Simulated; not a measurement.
# ZrH: strain energy, fitted

ZrH, P4_2/mmc, a = 3.190 Å, c = 4.991 Å. The structure is a COD entry; whether it is the stable form wasn't checked. The program: PBEsol, PAW, 420 eV, Γ-centred 16×16×10 mesh on 4 atoms, Gaussian smearing 0.10 eV; no spin polarisation. Series: strain along c alone, the other axes held, atoms fixed by symmetry; x is the strain in per cent. y is the free energy over the unstrained cell, V0 = 12.698 Å³/atom.

| x (%) | y (meV/atom) |
| --- | --- |
| -3.0 | ? |
| -2.0 | 3.27 |
| -1.0 | 0.83 |
| 0.0 | 0.00 |
| 1.0 | 0.73 |
| 2.0 | 2.99 |
| 3.0 | 6.74 |

**Question.** Fit y = c2 x² + c3 x³ to the other rows, turn c2 into a modulus, and predict the missing energy.

**Answer.** Least squares on the rows shown. y = 0.7878 x² − 0.01373 x³. In eV per unit strain² c2 is 7.878; this is C33 with relaxed ions (E = ½ C33 V0 ε²): 2 × 7.878 × 160.2 / (12.698) = 199 GPa. The unstrained cell keeps some stress along the strain, worth a slope of -0.04 meV/atom per %, which the form leaves out. At x = -3.0 the fit asked for gives 7.46 meV/atom. The run gave 7.33 meV/atom, so the fit is 0.13 meV/atom too high, a small miss on the scale of the series.

Cost: 7 of the runs behind this (PBEsol single point; inputs of 4 atoms) took 9.6 to 13 s of wall time each (median 10 s), on one thread of Arm Neoverse V1 or Intel Xeon Platinum 8259CL (Skylake/Cascade Lake). The hosts were shared, so the times are rough. The program was a development build.
